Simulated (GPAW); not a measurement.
# Ge (Fd-3m) in GPAW: a series of runs, part 2 of 2

GPAW 26.7.0. The steps go on from the part before.

### 3 Relaxation of cell and atoms, RPBE+D4

File run.py:

```python
from ase.calculators.mixing import SumCalculator
from ase.filters import FrechetCellFilter
from ase.io import read, write
from ase.optimize import BFGS
from dftd4.ase import DFTD4
from gpaw import GPAW, PW

atoms = read('Ge.xyz')

calc = GPAW(mode=PW(600),
            xc='RPBE',
            kpts={'size': (8, 8, 8), 'gamma': True},
            occupations={'name': 'fermi-dirac', 'width': 0.05},
            nbands=11,
            convergence={'density': 1e-05, 'forces': 0.0001},
            maxiter=150,
            txt='gpaw.txt')
atoms.calc = SumCalculator([calc, DFTD4(method='rpbe')])
opt = BFGS(FrechetCellFilter(atoms), trajectory='relax.traj', logfile='-')
done = opt.run(fmax=0.02, steps=100)
calc.write('gs.gpw')
write('result.traj', atoms)
print('Converged:', done)
print('Cell:', atoms.cell.cellpar().round(4))
print('Volume:', round(atoms.get_volume(), 4))
print(atoms.get_scaled_positions().round(5))
```

File Ge.xyz:

```xyz
2
Lattice="0.0000000000 2.8289100000 2.8289100000 2.8289100000 0.0000000000 2.8289100000 2.8289100000 2.8289100000 0.0000000000" Properties=species:S:1:pos:R:3 pbc="T T T"
Ge     4.2433650000      4.2433650000      4.2433650000
Ge     2.8289100000      2.8289100000      2.8289100000
```

Potentials or basis: the program's PAW data sets (release 1.2.1) made for this functional, pw.

Started as:

```sh
OMP_NUM_THREADS=1 python run.py
```

It converged, with:

```
Free energy                            : -9.5064 eV
Relaxed volume                         : 22.91 Å³/atom
Relaxed cell                           : a = 4.016 Å, b = 4.016 Å, c = 4.016 Å, α = 60.00°, β = 60.00°, γ = 60.00°
Space group after relaxing (to 0.05 Å) : Fd-3m (No. 227)
Energy gained by relaxing              : 0.7 meV/atom
Ionic steps                            : 3
Pressure after relaxing                : 0.0 GPa
Band gap on the k mesh                 : 0.09 eV, direct
Dispersion energy per atom             : -0.599 eV
```

The path:
```
step  energy change (eV)  largest force (eV/Å)  pressure (GPa)  volume (Å³)
   1              0.0000                0.0000            0.81        45.28
   2             -0.0005                0.0000            0.64        45.39
   3             -0.0014                0.0000            0.02        45.81
```

Final structure:
```yaml
crystal:
  lattice:
    - [0.00000, 2.84004, 2.84004]
    - [2.84004, 0.00000, 2.84004]
    - [2.84004, 2.84004, 0.00000]
  atoms:
    - { symbol: Ge, position: [0.75000, 0.75000, 0.75000] }
    - { symbol: Ge, position: [0.50000, 0.50000, 0.50000] }
```

Levels at points of the mesh, in eV from the valence-band top:
```csv
k point,band 1,band 2,band 3,band 4,band 5,band 6,band 7
"(0.00, 0.00, 0.00)",-12.64,0.00,0.00,0.00,0.09,2.56,2.56
"(0.50, 0.50, 0.00)",-8.81,-8.81,-3.03,-3.03,0.83,0.83,9.48
"(0.50, 0.50, 0.50)",-10.59,-7.50,-1.39,-1.39,0.25,3.76,3.76
```

Caveat: the real-space grid changes only in steps as the cell moves.

### 4 Relaxation of cell and atoms, revPBE+D3(BJ)

File run.py:

```python
from ase.calculators.mixing import SumCalculator
from ase.filters import FrechetCellFilter
from ase.io import read, write
from ase.optimize import FIRE
from dftd3.ase import DFTD3
from gpaw import GPAW, PW

atoms = read('Ge.xyz')

calc = GPAW(mode=PW(600),
            xc='revPBE',
            kpts={'size': (8, 8, 8), 'gamma': True},
            occupations={'name': 'fermi-dirac', 'width': 0.05},
            nbands=11,
            convergence={'density': 1e-05, 'forces': 0.0001},
            maxiter=150,
            txt='gpaw.txt')
atoms.calc = SumCalculator([calc, DFTD3(method='revpbe', damping='d3bj')])
opt = FIRE(FrechetCellFilter(atoms), trajectory='relax.traj', logfile='-')
done = opt.run(fmax=0.05, steps=100)
calc.write('gs.gpw')
write('result.traj', atoms)
print('Converged:', done)
print('Cell:', atoms.cell.cellpar().round(4))
print('Volume:', round(atoms.get_volume(), 4))
print(atoms.get_scaled_positions().round(5))
```

Ge.xyz is that of step 3.

Started as:

```sh
OMP_NUM_THREADS=1 python run.py
```

The run converged. Its results:

```
Free energy                            : -9.5443 eV
Relaxed volume                         : 22.90 Å³/atom
Relaxed cell                           : a = 4.016 Å, b = 4.016 Å, c = 4.016 Å, α = 60.00°, β = 60.00°, γ = 60.00°
Space group after relaxing (to 0.05 Å) : Fd-3m (No. 227)
Energy gained by relaxing              : 1.0 meV/atom
Ionic steps                            : 4
Pressure after relaxing                : 0.3 GPa
Band gap on the k mesh                 : 0.06 eV, direct
Dispersion energy per atom             : -0.563 eV
```

The path:
```tsv
step	energy change (eV)	largest force (eV/Å)	pressure (GPa)	volume (Å³)
1	0.0000	0.0000	1.01	45.28
2	-0.0006	0.0000	0.86	45.37
3	-0.0014	0.0000	0.59	45.56
4	-0.0020	0.0000	0.25	45.79
```

Final structure:
```yaml
crystal:
  lattice:
    - [0.00000, 2.83961, 2.83961]
    - [2.83961, 0.00000, 2.83961]
    - [2.83961, 2.83961, 0.00000]
  atoms:
    - { symbol: Ge, position: [0.75000, 0.75000, 0.75000] }
    - { symbol: Ge, position: [0.50000, 0.50000, 0.50000] }
```

Levels at points of the mesh, in eV from the valence-band top:
```tsv
k point	band 2	band 3	band 4	band 5	band 6	band 7
(0.00, 0.00, 0.00)	0.00	0.00	0.00	0.06	2.56	2.56
(0.50, 0.50, 0.00)	-8.82	-3.03	-3.03	0.81	0.81	9.47
(0.50, 0.50, 0.50)	-7.51	-1.39	-1.39	0.23	3.75	3.75
```

Caveat: the real-space grid changes only in steps as the cell moves.

### 5 Relaxation of cell and atoms, revPBE+D4, target pressure -1 GPa, at which the enthalpy is minimised

File run.py:

```python
from ase import Atoms
from ase.calculators.mixing import SumCalculator
from ase.filters import FrechetCellFilter
from ase.io import write
from ase.optimize import BFGS
from ase.units import GPa
from dftd4.ase import DFTD4
from gpaw import GPAW, PW

atoms = Atoms(['Ge', 'Ge'],
              cell=[[0.0, 2.82891, 2.82891],
                    [2.82891, 0.0, 2.82891],
                    [2.82891, 2.82891, 0.0]],
              scaled_positions=[[0.75, 0.75, 0.75],
                                [0.5, 0.5, 0.5]],
              pbc=True)

calc = GPAW(mode=PW(600),
            xc='revPBE',
            kpts={'size': (8, 8, 8), 'gamma': True},
            occupations={'name': 'fermi-dirac', 'width': 0.05},
            nbands=11,
            convergence={'density': 1e-05, 'forces': 0.0001},
            maxiter=150,
            txt='gpaw.txt')
atoms.calc = SumCalculator([calc, DFTD4(method='revpbe')])
opt = BFGS(FrechetCellFilter(atoms, scalar_pressure=-1 * GPa), trajectory='relax.traj', logfile='-')
done = opt.run(fmax=0.02, steps=60)
calc.write('gs.gpw')
write('result.traj', atoms)
print('Converged:', done)
print('Cell:', atoms.cell.cellpar().round(4))
print('Volume:', round(atoms.get_volume(), 4))
print(atoms.get_scaled_positions().round(5))
```

Started as:

```sh
OMP_NUM_THREADS=1 python run.py
```

The run converged. Its results:

* Free energy: -9.4840 eV
* Relaxed volume: 23.36 Å³/atom
* Relaxed cell: a = 4.043 Å, b = 4.043 Å, c = 4.043 Å, α = 60.00°, β = 60.00°, γ = 60.00°
* Space group after relaxing (to 0.05 Å): Fd-3m (No. 227)
* Energy change on relaxing (the enthalpy is what falls): -0.4 meV/atom
* Ionic steps: 3
* Pressure after relaxing: -0.9 GPa
* Band gap on the k mesh: none (metal or under the smearing width)
* Dispersion energy per atom: -0.522 eV

Step by step:
```
step  energy change (eV)  largest force (eV/Å)  pressure (GPa)  volume (Å³)
   1              0.0000                0.0000            1.13        45.28
   2             -0.0017                0.0000            0.68        45.57
   3             -0.0009                0.0000           -0.92        46.72
```

Final structure:
```xyz
2
Lattice="0.0000 2.8586 2.8586 2.8586 0.0000 2.8586 2.8586 2.8586 0.0000" Properties=species:S:1:pos:R:3 pbc="T T T"
Ge    4.2879    4.2879    4.2879
Ge    2.8586    2.8586    2.8586
```

Levels at points of the mesh, in eV from the Fermi level:
```tsv
k point	band 2	band 3	band 4	band 5	band 6	band 7
(0.00, 0.00, 0.00)	-0.14	-0.02	-0.02	-0.02	2.53	2.53
(0.50, 0.50, 0.00)	-8.77	-2.99	-2.99	0.82	0.82	9.28
(0.50, 0.50, 0.50)	-7.45	-1.38	-1.38	0.14	3.72	3.72
```

Caveat: the real-space grid changes only in steps as the cell moves; pairwise dispersion overbinds metals, which lowers pressure and volume; this crystal is a semiconductor, whose small gap the functional closes, so the metal is an error of the method.

### 6 The runs side by side

```csv
level,cell,optimizer,fmax,max steps,target pressure,gap on the mesh (eV),pressure (GPa),relaxed volume (Å³/atom)
RPBE+D3(BJ),relaxed,LBFGS,0.02 eV/Å,100,-,0.47,0.0,21.33
RPBE+D4,relaxed,BFGS,0.02 eV/Å,100,-,0.09,0.0,22.91
revPBE+D3(BJ),relaxed,FIRE,0.05 eV/Å,100,-,0.06,0.3,22.90
revPBE+D4,relaxed to -1 GPa,BFGS,0.02 eV/Å,60,-1 GPa,none,-0.9,-
```

Alike in all rows: task relaxation of cell and atoms; potentials or basis the program's PAW data sets (release 1.2.1) made for this functional, pw; no spin polarisation; k mesh 8 × 8 × 8; cutoff (eV) 600; smearing fermi-dirac 0.05 eV.

Caveats: the real-space grid changes only in steps as the cell moves; pairwise dispersion overbinds metals, which lowers pressure and volume (some runs); this crystal is a semiconductor, whose small gap the functional closes, so the metal is an error of the method (some runs).

Total energies depend on the potentials used, so only differences within one code and one set of settings carry meaning.

### 7 Against experiment

Step 2. The cell as given is a measured one (22.64 Å³/atom); RPBE+D3(BJ) puts the equilibrium volume -5.8 % from it, thermal expansion not counted.

Step 3. The cell as given is a measured one (22.64 Å³/atom); RPBE+D4 puts the equilibrium volume +1.2 % from it, thermal expansion not counted.

Step 4. The cell as given is a measured one (22.64 Å³/atom); revPBE+D3(BJ) puts the equilibrium volume +1.1 % from it, thermal expansion not counted.
